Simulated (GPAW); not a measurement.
PbS (Galena):

```xyz
2
Lattice="0.0000 2.9657 2.9657 2.9657 0.0000 2.9657 2.9657 2.9657 0.0000" Properties=species:S:1:pos:R:3 pbc="T T T"
Pb    0.0000    0.0000    0.0000
S     2.9657    2.9657    2.9657
```

* Program: GPAW 26.7.0
* Task: relaxation of cell and atoms
* Functional: BLYP
* Potentials or basis: PAW data sets generated in the run's folder for this functional
* Cutoff: 600 eV
* Basis: pw
* k mesh: 8 × 8 × 8
* Occupations: fermi-dirac, width 0.05 eV
* Spin: no spin polarisation

At the start: pressure 5.7 GPa; volume 26.09 Å³/atom.

Problem. How do energy, volume and symmetry change on relaxing?

Solution. Over 11 steps the energy falls by 44.8 meV/atom and the volume is 28.93 Å³/atom (+10.9 %); space group Fm-3m (No. 225, to 0.05 Å).

Step by step:
```tsv
step	energy change (eV)	largest force (eV/Å)	pressure (GPa)	volume (Å³)
1	0.0000	0.0000	5.68	52.17
2	-0.0239	0.0000	4.74	52.90
3	-0.0581	0.0000	3.13	54.27
4	-0.0836	0.0000	1.26	56.12
5	-0.0888	0.0000	-0.50	58.23
6	-0.0888	0.0000	-0.49	58.21
7	-0.0889	0.0000	-0.46	58.17
8	-0.0891	0.0000	-0.42	58.11
9	-0.0892	0.0000	-0.36	58.04
10	-0.0894	0.0000	-0.29	57.95
11	-0.0895	0.0000	-0.21	57.85
```

Final structure:
```
CELL_PARAMETERS angstrom
0.00000 3.06973 3.06973
3.06973 0.00000 3.06973
3.06973 3.06973 0.00000
ATOMIC_POSITIONS crystal
Pb 0.00000 0.00000 0.00000
S 0.50000 0.50000 0.50000
```

Caveat: the real-space grid changes only in steps as the cell moves; the volume moved by +11 % from the deposited cell, more than functionals usually miss.

The BLYP cell relaxation behind this (2 atoms in its input) took 4.4 min on one thread of Arm Neoverse N1. The host was shared with other jobs.
